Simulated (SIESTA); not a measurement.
## AlAs under changes of volume

One of the cells (18.577 Å³/atom); the others are scaled copies at fixed shape and fractional positions:

```
As Al
1.0
     0.00000    2.64846    2.64846
     2.64846    0.00000    2.64846
     2.64846    2.64846    0.00000
As Al
1 1
Direct
  0.00000 0.00000 0.00000
  0.50000 0.50000 0.50000
```

Measurements of this composition are mostly on another form, of space group No. 216.

```yaml
Program: SIESTA 5.4.2
Functional: LDA
Potentials_or_basis: PseudoDojo 0.4 standard (LDA files)
Basis: DZP (energy shift 0.003 Ry; two zetas on semicore shells)
Grid_cutoff: 500 Ry
Energy_shift: 0.003 Ry
k_mesh: 9 × 9 × 9
Occupations: fermi-dirac, width 0.05 eV
Spin: no spin polarisation
```

```csv
volume (Å³/atom),energy over the lowest point (meV/atom),pressure (GPa)
17.462,3.29,2.5
17.834,0.00,0.6
18.206,1.07,-1.3
18.577,6.01,-2.8
18.949,14.52,-4.2
19.320,?,?
19.692,40.53,-6.6
```

Task: What does the run at 19.320 Å³/atom give?

Result: Energy over the lowest point 26.12 meV/atom; pressure -5.6 GPa.

Worked out: A Birch-Murnaghan fit of order 3 (a polynomial in V^(-2/3)) to the other rows has its minimum at 17.92 Å³/atom with B0 = V·E''(V) = 88 GPa and B' = 4.3. It gives 26.10 meV/atom at 19.320 Å³/atom, against the run's 26.12, and -dE/dV = -5.6 GPa, against -5.6.

Energies are extrapolated to zero smearing.

Caveats: the basis of atomic orbitals isn't converged, which shifts pressures, moduli and gaps.

Cost: 7 timed runs behind this (LDA single point; inputs of 2 atoms) took 57 to 71 s of wall time each (median 66 s), on one thread of Arm Neoverse V1. Launch command of the longest: `siesta AlAs.fdf > AlAs.out 2>&1`. The hosts were shared with other jobs, which can slow a run.
